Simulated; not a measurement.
# CsH: what the sphere radii change

Aim: hold CsH and all else fixed and vary the sphere radii, to see how far energy and properties move.

Program: an electronic-structure code. Level of theory: DFT, r2SCAN, all-electron LAPW, scalar-relativistic. These are calculated values, not measurements.

## Step 1: Starting point

The structure is cubic, space group Pm-3m (No. 221). Conventional cell: a = 3.818 Å, b = 3.818 Å, c = 3.818 Å, α = 90.00°, β = 90.00°, γ = 90.00°. Cs (site symmetry m-3m) has 8 H at 3.31 Å as nearest neighbours. H (site symmetry m-3m) is surrounded by 8 Cs at 3.31 Å.

Coordinates:

```cif
data_structure
_symmetry_space_group_name_H-M 'Pm-3m'
_symmetry_Int_Tables_number 221
_cell_length_a 3.8184
_cell_length_b 3.8184
_cell_length_c 3.8184
_cell_angle_alpha 90.000
_cell_angle_beta 90.000
_cell_angle_gamma 90.000
_cell_volume 55.67
loop_
_atom_site_label
_atom_site_type_symbol
_atom_site_symmetry_multiplicity
_atom_site_Wyckoff_symbol
_atom_site_fract_x
_atom_site_fract_y
_atom_site_fract_z
_atom_site_occupancy
Cs1 Cs 1 a 0.00000 0.00000 0.00000 1
H1 H 1 b 0.50000 0.50000 0.50000 1
```

The file gives the conventional cell by its symmetry; the runs use the cell typed in the input.

The cell is one relaxed in the Materials Project, used as it stands.

Atoms are numbered in the order of the input: Cs1, H2.

## Step 2: With all sphere radii typed as 0.992 Å

input.yaml reads:

```yaml
crystal:
  lattice:
    - [3.81840854, 0.0, 0.0]
    - [0.0, 3.81840854, 0.0]
    - [0.0, 0.0, 3.81840854]
  atoms:
    - { symbol: Cs, position: [0.0, 0.0, 0.0] }
    - { symbol: H, position: [0.5, 0.5, 0.5] }
kpoints:
  mp_grid: { grid: [8, 8, 8] }
scf:
  occupations: { method: fermi_dirac, width: 0.01 }
hamiltonian:
  xc: r2scan
  pseudopotentials:
    kind: all_electron
    lapw: { basis_error: 0.0005, muffin_tin_radii: { Cs: 0.992, H: 0.992 } }
output:
  forces: true
  stress: true
  eigenvalues: true
```

Log, cut to the lines that bear on the results:

```text
LAPW: plane waves up to 12.698 Å⁻¹, error target 5.0e-4 eV per atom; small_component_spin mean_spin; H in spheres of 0.992 Å, 1 of its electrons in bands, Dirac shells []; Cs in spheres of 0.992 Å, 37 of its electrons in bands, Dirac shells []
[...]
Pseudopotentials: kind: all_electron
Pseudopotential: Cs, LAPW, valence charge 37, Koelling and Harmon's equation, gaussian nucleus
Pseudopotential: H, LAPW, valence charge 1, Koelling and Harmon's equation, gaussian nucleus
Functional definition: r2SCAN
[...]
Crystal: 2 atoms, lattice volume = 55.673 Å³
Basis set: ecut = 614.3467028640384 eV, 1935 PW (Γ), exchange–correlation at level 3
Bands: 23, of which v1, the nominal top of the filled ones, is band 19 counted from 1 (18 counted from 0)
Symmetry: 48 space group operations
Space group: Pm-3m (ITA 221), of the structure as read, at distance tolerance 3.8e-5 Å
k-points: 35 of 512
[...]
SCF iter   1: F=—  HF=-211930.418471 eV  |F-HF|=—  |Δ(HF+E_count)|=         —  Δρ=3.44e-2  dr2=1.46e0  dr2_τ=2.85e-1  ethr=3.85e-3  ⟨swp⟩=2.1  Hψ=5476  notcnv=0
[...]
SCF iter   9: F=-211929.673444 eV  HF=-211929.673444 eV  |F-HF|=6.98e-10  |Δ(HF+E_count)|=   5.84e-8  Δρ=1.20e-6  dr2=1.33e-9  dr2_τ=1.98e-10  ethr=3.39e-10  ⟨swp⟩=3.0  Hψ=2207  notcnv=0
[...]
SCF converged after 9 iterations
Free energy (F): -211929.673444 eV
[...]
E sigma→0 (E₀):  -211929.673444 eV
Fermi energy:    7.980427 eV
[...]
--- Forces (eV/Å), atoms counted from 1 ---
  atom   1  Cs    -0.00000000    -0.00000000     0.00000000
  atom   2  H     -0.00000000     0.00000000     0.00000000
[...]
--- Stress (GPa, compression-positive) ---
       -0.045231       0.000000      -0.000000
        0.000000      -0.045231       0.000000
       -0.000000       0.000000      -0.045231
  P = ⅓ Tr σ = -0.0452 GPa (-0.452 kbar)
--- Band table (eV; the first three rows and the last of 35) ---
  k-point 0: bands = ["-701.2364", "-701.2364", "-701.2361", "-701.2361", "-701.2361", "-213.3881", "-152.5933", "-152.5933", "-152.5933", "-63.8909", "-63.8909", "-63.8856", "-63.8856", "-63.8856", "-16.0512", "-1.7468", "-1.7468", "-1.7468", "4.5270", "10.2337", "10.2337", "14.4039", "16.4601"]
[...]
```

Run time: 21 s. Hardware: 1 thread, shared host.

Read from it: pressure -0.05 GPa; gap on the k mesh 3.18 eV.

## Step 3: With all sphere radii typed as 1.19 Å

input.yaml: that of step 2 with these lines changed.

```diff
@@ -16,3 +16,3 @@
     kind: all_electron
-    lapw: { basis_error: 0.0005, muffin_tin_radii: { Cs: 0.992, H: 0.992 } }
+    lapw: { basis_error: 0.0005, muffin_tin_radii: { Cs: 1.19, H: 1.19 } }
 output:
```

Log, cut to the lines that bear on the results:

```text
LAPW: plane waves up to 10.133 Å⁻¹, error target 5.0e-4 eV per atom; small_component_spin mean_spin; H in spheres of 1.190 Å, 1 of its electrons in bands, Dirac shells []; Cs in spheres of 1.190 Å, 27 of its electrons in bands, Dirac shells []
[...]
[... 1 set-up line as earlier in the session ...]
Pseudopotential: Cs, LAPW, valence charge 27, Koelling and Harmon's equation, gaussian nucleus
[... 2 set-up lines as earlier in the session ...]
[...]
Crystal: 2 atoms, lattice volume = 55.673 Å³
Basis set: ecut = 391.1704547173687 eV, 949 PW (Γ), exchange–correlation at level 3
Bands: 18, of which v1, the nominal top of the filled ones, is band 14 counted from 1 (13 counted from 0)
[... 2 set-up lines as earlier in the session ...]
k-points: 35 of 512
[...]
SCF iter   8: F=-211929.673380 eV  HF=-211929.673380 eV  |F-HF|=4.37e-9  |Δ(HF+E_count)|=   9.32e-7  Δρ=3.30e-6  dr2=9.61e-9  dr2_τ=1.65e-9  ethr=5.88e-9  ⟨swp⟩=2.9  Hψ=1790  notcnv=0
[...]
SCF converged after 8 iterations
Free energy (F): -211929.673380 eV
[...]
E sigma→0 (E₀):  -211929.673380 eV
Fermi energy:    7.980490 eV
[...]
--- Forces (eV/Å), atoms counted from 1 ---
  atom   1  Cs    -0.00000000    -0.00000000     0.00000000
  atom   2  H     -0.00000000    -0.00000000    -0.00000000
[...]
--- Stress (GPa, compression-positive) ---
       -0.044856       0.000000      -0.000000
        0.000000      -0.044856       0.000000
       -0.000000       0.000000      -0.044856
  P = ⅓ Tr σ = -0.0449 GPa (-0.449 kbar)
--- Band table (eV; the first three rows and the last of 35) ---
  k-point 0: bands = ["-213.3879", "-152.5932", "-152.5932", "-152.5932", "-63.8908", "-63.8908", "-63.8855", "-63.8855", "-63.8855", "-16.0513", "-1.7469", "-1.7469", "-1.7469", "4.5271", "10.2336", "10.2336", "14.4039", "16.4600"]
[...]
```

Wall time 10 s (1 thread, shared host).

This run gives: pressure -0.04 GPa; gap on the k mesh 3.18 eV.

## Step 4: With all sphere radii typed as 1.389 Å

input.yaml: that of step 3 with these lines changed.

```diff
@@ -16,3 +16,3 @@
     kind: all_electron
-    lapw: { basis_error: 0.0005, muffin_tin_radii: { Cs: 1.19, H: 1.19 } }
+    lapw: { basis_error: 0.0005, muffin_tin_radii: { Cs: 1.389, H: 1.389 } }
 output:
```

Log, cut to the lines that bear on the results:

```text
LAPW: plane waves up to 8.173 Å⁻¹, error target 5.0e-4 eV per atom; small_component_spin mean_spin; H in spheres of 1.389 Å, 1 of its electrons in bands, Dirac shells []; Cs in spheres of 1.389 Å, 27 of its electrons in bands, Dirac shells []
[...]
[... 4 set-up lines as earlier in the session ...]
[...]
Crystal: 2 atoms, lattice volume = 55.673 Å³
Basis set: ecut = 254.4789653357502 eV, 485 PW (Γ), exchange–correlation at level 3
Bands: 18, of which v1, the nominal top of the filled ones, is band 14 counted from 1 (13 counted from 0)
[... 2 set-up lines as earlier in the session ...]
k-points: 35 of 512
[...]
SCF iter   8: F=-211929.673371 eV  HF=-211929.673371 eV  |F-HF|=2.15e-9  |Δ(HF+E_count)|=   3.53e-7  Δρ=2.52e-6  dr2=5.63e-9  dr2_τ=3.61e-10  ethr=1.84e-9  ⟨swp⟩=3.0  Hψ=1946  notcnv=0
[...]
SCF converged after 8 iterations
Free energy (F): -211929.673371 eV
[...]
E sigma→0 (E₀):  -211929.673371 eV
Fermi energy:    7.980403 eV
[...]
--- Forces (eV/Å), atoms counted from 1 ---
  atom   1  Cs     0.00000000     0.00000000     0.00000000
  atom   2  H      0.00000000     0.00000000     0.00000000
[...]
--- Stress (GPa, compression-positive) ---
       -0.043767       0.000000      -0.000000
        0.000000      -0.043767       0.000000
       -0.000000       0.000000      -0.043767
  P = ⅓ Tr σ = -0.0438 GPa (-0.438 kbar)
--- Band table (eV; the first three rows and the last of 35) ---
  k-point 0: bands = ["-213.3881", "-152.5933", "-152.5933", "-152.5933", "-63.8909", "-63.8909", "-63.8855", "-63.8855", "-63.8855", "-16.0512", "-1.7468", "-1.7468", "-1.7468", "4.5268", "10.2337", "10.2337", "14.4039", "16.4600"]
[...]
```

It took 5.9 s on 1 thread, shared host.

In short: pressure -0.04 GPa; gap on the k mesh 3.18 eV.

## Step 5: The sweep in one table

```
                sphere radius (Å)  energy from the first row (meV/atom)  pressure (GPa)  gap on the k mesh (eV)  SCF cycles, all passes   time
all sphere radii typed as 0.992 Å                                  0.00           -0.05                    3.18                       9   21 s
 all sphere radii typed as 1.19 Å                                  0.03           -0.04                    3.18                       8   10 s
all sphere radii typed as 1.389 Å                                  0.04           -0.04                    3.18                       8  5.9 s
```

Energies are those extrapolated to zero smearing.

## Step 6: Summary of results

| quantity | value |
| --- | --- |
| largest change of energy from «all sphere radii typed as 0.992 Å» (zero smearing) | 0.0 meV/atom (all sphere radii typed as 1.389 Å) |
| pressure, lowest to highest (LAPW) | -0.05 to -0.04 GPa |
| gap, in all runs (LAPW) | 3.18 eV |

In words: Across the runs the energy spans 0.0 meV/atom. A complete basis would give the same answer for any radius, so the spread shows part of the basis error. The pressure spans under 0.01 GPa (LAPW). Spin-orbit coupling is left out, though the cell holds Cs; in elements this heavy it can shift bands and gaps by tenths of an eV.

The gaps are Kohn-Sham values of a semilocal functional, not quasiparticle or optical gaps. Such gaps usually fall short of the measured ones.
